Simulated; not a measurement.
# AlBW (Cmcm): reference runs

Reference runs on AlBW: the cell as given and a disturbed copy.

All numbers are computed with an electronic-structure code; they aren't measurements. Logs are shortened: lines on timing, memory, paths and dates and some standing lists are left out, and cuts for length are marked.

**1. The crystal as given**

Symmetry: Cmcm, No. 63, orthorhombic system. The conventional cell has a = 3.206 Å, b = 13.917 Å, c = 3.104 Å, α = 90.00°, β = 90.00°, γ = 90.00°. W (site symmetry m2m) is surrounded by 6 B at 2.36 Å and 4 Al at 2.70 Å. Around Al (site symmetry m2m) lie 1 B at 2.30 Å and 4 Al at 2.63 Å. B (site symmetry m2m) is surrounded by 2 B at 1.83 Å.

The cell comes from a database or a generator and needn't be the stable form of this composition.

**2. Single point, PBE**

Contents of input.yaml:

```yaml
crystal:
  lattice:
    - [1.60298037, -6.95869978, 0.0]
    - [1.60298037, 6.95869978, 0.0]
    - [0.0, 0.0, 3.10444525]
  atoms:
    - { symbol: W, position: [0.90958175, 0.09041825, 0.25] }
    - { symbol: W, position: [0.09041825, 0.90958175, 0.75] }
    - { symbol: Al, position: [0.30013847, 0.69986153, 0.75] }
    - { symbol: Al, position: [0.69986153, 0.30013847, 0.25] }
    - { symbol: B, position: [0.46548471, 0.53451529, 0.75] }
    - { symbol: B, position: [0.53451529, 0.46548471, 0.25] }
hamiltonian:
  xc: pbe
  pseudopotentials: { kind: paw }
kpoints:
  mp_grid: { grid: [9, 9, 9] }
scf:
  occupations: { method: fermi_dirac, width: 0.05 }
output:
  forces: true
  stress: true
  eigenvalues: true
  write_density: true
  write_potential: true
  elf: true
  volumetric_format: npy
```

Potentials or basis: built-in PAW.

Command:

```console
$ dft run input.yaml --threads 2 --pin off --max-ram 5632MiB --backend cpu --events-out ev --progress --plain --runs-dir out
```

The log of the run:

```text
Warning: RAYON_NUM_THREADS=2 ignored (pool sized by the plan → 2); use --threads N
basis.fft_grid_basis auto: the FFT boxes are laid along the combinations [[1, 1, 0], [0, 1, 0], [0, 0, 1]] of the cell's own vectors, 3.206, 7.141 and 3.104 Å long. The dense box has 24×48×24 points. Along the cell's own vectors, as sized, it would have 48×48×24, 2.00 times as many. Of the 8 symmetry operations that the crystal satisfies within crystal.symmetry.tolerance (time reversal apart; of a slab, those that keep its plane) the dense box along the cell's own vectors carries 8, and the one as laid loses 4 of those. basis.fft_grid_basis: typed keeps the cell's own vectors: state it where this run's energies or levels are differenced outside the engine with another run's, or held beside a run that keeps those vectors. Those combinations have planes normal to reciprocal vector 3, as the cell's own vectors have. Each planar average written beside output.write_density, output.write_potential has a row for each plane of the box: 24. The volumetric files lie along those combinations, not along the cell's own vectors: a cube or XSF file states them, and fields.json those of NumPy files.
Engine: dft, x86_64-unknown-linux-gnu
Pseudopotentials: kind: paw
Pseudopotential: W, paw, valence charge 14, recommended cutoff 420 eV (normal), W.paw
Pseudopotential: Al, paw, valence charge 3, recommended cutoff 420 eV (normal), Al.paw
Pseudopotential: B, paw, valence charge 3, recommended cutoff 420 eV (normal), B.paw
Functional definition: PBE
  parameter kappa = 0.804
  parameter beta = 0.06672455060314922
  exchange = pbe_x(kappa = kappa, mu = beta*pi^2/3)
  correlation = pbe_c(beta = beta)
Crystal: 6 atoms, lattice volume = 69.258 Å³
Basis set: ecut = 420 eV, 1361 PW (Γ), FFT grids on a1+a2, a2, a3, exchange–correlation on 48×96×48 points (8 copies of the dense FFT grid, shifted against one another)
Bands: 26, of which v1, the nominal top of the filled ones, is band 20 counted from 1 (19 counted from 0)
Symmetry: 8 space group operations
Space group: Cmcm (ITA 63), of the structure as read, at distance tolerance 4.1e-5 Å
k-points: 125 of 729
Non-local potential: W, projectors of the file, l = 0: 3, l = 1: 2, l = 2: 2, l = 3: 1
Non-local potential: Al, projectors of the file, l = 0: 2, l = 1: 2, l = 2: 1
Non-local potential: B, projectors of the file, l = 0: 2, l = 1: 2, l = 2: 1
PAW form: soft (Blöchl's): semilocal exchange-correlation on the pseudo side does not see the compensation charge
PAW one-centre angular grid: W, 590 points (default); XC on 64 Gauss nodes
PAW one-centre angular grid: Al, 110 points (default); XC on 64 Gauss nodes
PAW one-centre angular grid: B, 110 points (default); XC on 64 Gauss nodes
Initial density: superposition of atomic densities (neutral atoms: chi_scale 0, normalization atom), corrected by the library's trained network
Initial wavefunctions: pseudopotential atomic-orbital guess
Functional: x = pbe(κ = 0.804, μ = 0.2195149727645171), c = pbe(β = 0.06672455060314922)
SCF iter   1: F=—  HF=-22158.275781 eV  |F-HF|=—  |Δ(HF+E_count)|=         —  Δρ=2.44e-3  dr2=7.43e-3  ethr=1.77e-3  ⟨swp⟩=6.6  Hψ=16489  notcnv=0
preconditioner: auto → Kerker (q_TF=auto, 2.490 Å⁻¹)  [metal: Δε(μ)=0.011 eV  Ē_g=7.612 eV  σ=0.050 eV  W_gap=0.05  n_scr=18 (ndim 8)  ℏωp=21.9 eV  f_vac=0.000  D(μ)=1.21/eV (n_scr^D=2)]
SCF iter   2: F=—  HF=-22158.275399 eV  |F-HF|=—  |Δ(HF+E_count)|=   3.82e-4  Δρ=1.46e-3  dr2=3.67e-3  ethr=1.86e-5  ⟨swp⟩=1.2  Hψ=4291  notcnv=0
SCF iter   3: F=—  HF=-22158.275069 eV  |F-HF|=—  |Δ(HF+E_count)|=   3.30e-4  Δρ=2.85e-4  dr2=4.77e-5  ethr=9.17e-6  ⟨swp⟩=2.0  Hψ=3852  notcnv=0
SCF iter   4: F=—  HF=-22158.275018 eV  |F-HF|=—  |Δ(HF+E_count)|=   5.19e-5  Δρ=5.80e-5  dr2=7.44e-6  ethr=1.19e-7  ⟨swp⟩=2.0  Hψ=4655  notcnv=0
SCF iter   5: F=—  HF=-22158.275016 eV  |F-HF|=—  |Δ(HF+E_count)|=   1.13e-6  Δρ=1.66e-5  dr2=9.01e-7  ethr=1.86e-8  ⟨swp⟩=1.5  Hψ=3410  notcnv=0
SCF iter   6: F=-22158.275016 eV  HF=-22158.275016 eV  |F-HF|=4.88e-8  |Δ(HF+E_count)|=   1.41e-7  Δρ=4.55e-6  dr2=5.44e-8  ethr=2.50e-10  ⟨swp⟩=9.1  Hψ=21632  notcnv=0
SCF 1 converged in 6 iterations: F = -22158.275016 eV  dr2 = 5.44e-8
SCF converged after 6 iterations
Free energy (F): -22158.275016 eV
Harris-Foulkes:  -22158.275016 eV  (|F-HF|=4.88e-8)
Internal energy: -22158.265114 eV  (E = F + TS)
E sigma→0 (E₀):  -22158.270065 eV
Entropy (-TS):   -0.009902 eV (-1.650 meV/atom)
Fermi energy:    16.867735 eV
--- Per-component energies (eV) ---
  E_band       = -211.888073
  E_kinetic    = 1056.940212
  E_local      = -2409.299242  (includes V_loc(G=0)·N_el)
  E_nonlocal   = 43.727897
  E_hartree    = 990.225313
  E_xc         = -683.154105
  E_vxc        = -619.168188  (∫ρ·V_xc dr)
  E_paw        = -18218.283496  (= ΣΔE_a)
  E_vpaw       = -264.550807  (= ΣTr[D̂ρ^β])
  E_aug_tail   = -0.000118  (compensation charges beyond the density's cutoff)
  E_ewald      = -2938.421575
  E_smearing   = -0.009902  (= −TS)
  E_closure    = 0.000000  (closes the sum)
  Σ components = -22158.275016   (vs F -22158.275016, Δ=0.00e0)
--- Forces (eV/Å), atoms counted from 1 ---
  atom   1  W      0.00000000     0.01415364     0.00000000
  atom   2  W      0.00000000    -0.01415364     0.00000000
  atom   3  Al     0.00000000     0.08862056     0.00000000
  atom   4  Al     0.00000000    -0.08862056     0.00000000
  atom   5  B      0.00000000    -0.06960862     0.00000000
  atom   6  B      0.00000000     0.06960862     0.00000000
  max |Σ_I F_I| component: 1.39e-17 eV/Å
--- Stress (GPa, compression-positive) ---
        3.593249       0.000000       0.000000
        0.000000       3.958292       0.000000
        0.000000       0.000000       3.520436
  P = ⅓ Tr σ = 3.6907 GPa (36.907 kbar)
--- Band table (eV; the first three rows and the last of 125) ---
  k-point 0: bands = ["-57.3938", "-57.3701", "-21.8383", "-21.7164", "-21.6595", "-21.6251", "-21.5287", "-21.4958", "3.0254", "6.7386", "7.0330", "12.0261", "12.2125", "12.2768", "12.3178", "12.7740", "13.8042", "16.2167", "16.9501", "17.2441", "17.9056", "17.9921", "18.9040", "19.2447", "20.0666", "20.3591"]
  k-point 1: bands = ["-57.3917", "-57.3694", "-21.8313", "-21.7111", "-21.6675", "-21.6576", "-21.5603", "-21.4923", "3.2182", "6.9812", "7.1729", "11.0310", "12.1482", "12.2344", "12.8767", "13.2330", "13.8446", "15.7211", "16.5218", "16.9854", "17.1321", "17.5882", "19.3665", "19.9245", "20.0173", "20.7483"]
  k-point 2: bands = ["-57.3861", "-57.3679", "-21.8249", "-21.7619", "-21.6968", "-21.6532", "-21.6254", "-21.4982", "3.7699", "7.5905", "7.6580", "9.6621", "12.2711", "12.4186", "13.0130", "13.0292", "14.1198", "14.5440", "16.2206", "16.4488", "16.9505", "17.0293", "19.2227", "19.8123", "19.9734", "20.1484"]
  k-point 124: bands = ["-57.3723", "-57.3682", "-21.9178", "-21.9140", "-21.6624", "-21.6524", "-21.6085", "-21.5618", "5.7299", "6.8374", "8.6757", "9.8901", "11.3327", "12.2407", "12.4388", "12.8124", "12.9059", "13.2297", "16.3434", "16.5808", "16.8700", "17.5655", "18.7908", "19.1334", "19.9307", "20.2846"]
```

Wall time 15 s (2 threads of AMD EPYC (Zen 3), shared host); peak memory 0.49 GiB.

What came out:

| Property | Result |
| --- | --- |
| Free energy | -22158.2750 eV |
| Pressure | 3.7 GPa |
| Largest force | 0.089 eV/Å |
| Band gap on the k mesh | none (metal or under the smearing width) |

Forces on the atoms (eV/Å):
```
W    0.000  0.014  0.000
W    0.000 -0.014  0.000
Al   0.000  0.089  0.000
Al   0.000 -0.089  0.000
B    0.000 -0.070  0.000
B    0.000  0.070  0.000
```

Stress tensor (GPa, compression positive):
```
3.59 0.00 0.00
0.00 3.96 0.00
0.00 0.00 3.52
```

Levels at points of the mesh, in eV from the Fermi level:
```csv
k point,band 17,band 18,band 19,band 20,band 21,band 22,band 23,band 24
"(0.00, 0.00, 0.00)",-3.06,-0.65,0.08,0.38,1.04,1.12,2.04,2.38
```

The run has no spin-orbit coupling, so splittings on W are missing.

**3. Single point, PBE (atoms moved at random, drawn with an rms of 0.05 Å)**

Contents of input.yaml:

```yaml
crystal:
  lattice:
    - [1.60298037, -6.95869978, 0.0]
    - [1.60298037, 6.95869978, 0.0]
    - [0.0, 0.0, 3.10444525]
  atoms:
    - { symbol: W, position: [0.917771, 0.092569, 0.249814] }
    - { symbol: W, position: [0.094827, 0.917009, 0.739234] }
    - { symbol: Al, position: [0.30938, 0.704938, 0.759212] }
    - { symbol: Al, position: [0.69693, 0.303099, 0.247695] }
    - { symbol: B, position: [0.450865, 0.522574, 0.757709] }
    - { symbol: B, position: [0.522579, 0.459352, 0.267789] }
hamiltonian:
  xc: pbe
  pseudopotentials: { kind: paw }
kpoints:
  mp_grid: { grid: [9, 9, 9] }
scf:
  occupations: { method: fermi_dirac, width: 0.05 }
output:
  forces: true
  stress: true
  eigenvalues: true
```

Potentials or basis: built-in PAW.

Command:

```console
$ dft run input.yaml --threads 2 --pin off --max-ram 5632MiB --backend cpu --events-out ev --progress --plain --runs-dir out
```

It took 51 s on 2 threads of AMD EPYC (Zen 3), shared host; peak memory 0.77 GiB.

The run converged. Its results:

* Free energy: -22158.1459 eV
* Pressure: 6.1 GPa
* Largest force: 1.262 eV/Å
* Band gap on the k mesh: none (metal or under the smearing width)

Forces on the atoms (eV/Å):
```
W   -0.531  1.137  0.140
W   -0.499 -0.390  0.861
Al  -0.137  0.507 -0.268
Al   0.154 -0.451  0.058
B    0.547 -0.353  0.067
B    0.466 -0.450 -0.857
```

Stress tensor (GPa, compression positive):
```
 5.48 -0.28 -0.36
-0.28  7.84 -0.06
-0.36 -0.06  4.95
```

Levels at points of the mesh, in eV from the Fermi level:
| k point | band 17 | band 18 | band 19 | band 20 | band 21 | band 22 | band 23 | band 24 |
| --- | --- | --- | --- | --- | --- | --- | --- | --- |
| (0.00, 0.00, 0.00) | -3.15 | -0.65 | -0.06 | 0.29 | 0.97 | 1.19 | 1.95 | 2.27 |

The run has no spin-orbit coupling, so splittings on W are missing.
